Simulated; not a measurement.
Nb2C: how the axes shrink under pressure

Nb2C, P-3m1, a = 3.110 Å, c = 4.947 Å. The structure is a Materials Project entry; whether it is the stable form wasn't checked. The program: PBEsol, PAW, 420 eV, Γ-centred 15×15×8 mesh on 3 atoms, Gaussian smearing 0.10 eV; no spin polarisation. Cell and atoms are relaxed at each pressure, and no other structure is tried, so the rows at high pressure may lie past a change of phase. y = 100 ln(c/c0) with c0 = 4.9467 Å, so nearly a change in per cent. The pressures are the targets, met within 0.04 GPa.

| P (GPa) | y | 100 ln(a/a0) |
| --- | --- | --- |
| -1.0 | ? | ? |
| 0.0 | 0.00 | 0.00 |
| 1.0 | -0.14 | -0.14 |
| 4.0 | -0.57 | -0.55 |
| 12.0 | -1.59 | -1.54 |
| 25.0 | -3.06 | -2.95 |
| 50.0 | -5.56 | -5.10 |
| 90.0 | -8.89 | -7.80 |

Problem. Fit y = c1 P + c2 P² to the other rows, give the linear compressibility along c, and predict the missing y.

Solution. Least squares on the rows shown. y = −0.1301 P + 0.0003499 P². The linear compressibility along c is −c1/100 = 1.30 per TPa, against 1.26 along a from the same fit to the last column (its missing entry is 0.14): the crystal is about as stiff along both at low pressure. The runs next to zero pressure give 1.44 and 1.41, so a parabola over the whole range misstates the start. With a term in P³ added, the coefficient of P becomes -0.1392, 7 % more, which shows how far this figure hangs on the form. At P = -1.0 the fit asked for gives 0.13. The run gave 0.15, so the fit is 0.02 too low, within the rms miss on the fitted rows (0.05): the form describes this series only roughly.

The mesh isn't the same in all rows (15×15×8, 18×18×10).

Cost: 8 of the runs behind this (inputs of 3 atoms) took 74 s to 2.4 min of wall time each (median 79 s), on one thread (processor not recorded). Of these: PBEsol cell relaxation, 79 s. Launch command: `dft run input.yaml --threads 1 --pin off --max-ram 1331MiB --backend cpu --events-out ev --progress --plain --runs-dir out`. The program was a development build.
